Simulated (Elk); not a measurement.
SrO under changes of volume

One of the cells (17.239 Å³/atom); the others are scaled copies at fixed shape and fractional positions:

```
Sr O
1.0
     0.00000    2.58330    2.58330
     2.58330    0.00000    2.58330
     2.58330    2.58330    0.00000
Sr O
1 1
Cartesian
  2.5833 2.5833 2.5833
  0.0000 0.0000 0.0000
```

```yaml
Program: Elk 11.2.3 (patched build)
Functional: PBEsol
Potentials_or_basis: APW+lo converged
rgkmax: 10
k_mesh: 9 × 9 × 9
Occupations: fermi-dirac, width 0.05 eV
Spin: no spin polarisation
```

```tsv
volume (Å³/atom)	energy over the lowest point (meV/atom)	gap on the mesh (eV)
15.887	?	?
16.225	5.07	3.23
16.563	0.00	3.25
17.239	2.33	3.27
17.577	8.82	3.28
17.915	18.43	3.29
```

**Question.** What does the run at 15.887 Å³/atom give?

**Answer.** Energy over the lowest point 14.93 meV/atom; gap on the mesh 3.21 eV.

Worked out: A Birch-Murnaghan fit of order 3 (a polynomial in V^(-2/3)) to the other rows has its minimum at 16.79 Å³/atom with B0 = V·E''(V) = 94 GPa and B' = 4.5. It gives 14.94 meV/atom at 15.887 Å³/atom, against the run's 14.93. A straight line through the other rows of the gap, of slope 0.581 eV per unit of ln V, extrapolates to 3.22 eV, against the run's 3.21.

Energies are extrapolated to zero smearing.

Caveats: an odd mesh through Γ misses points on the zone boundary, where band edges often lie. Spin-orbit coupling on Sr is left out.

Time and hardware: 6 timed runs behind this (PBEsol equation of state; inputs of 2 atoms) needed 15 to 18 s of wall time each (median 15 s), on 4 threads of Intel Xeon 6975P-C (Granite Rapids). Launch command: `OMP_NUM_THREADS=4 elk`. The hosts were shared with other jobs, which can slow a run.
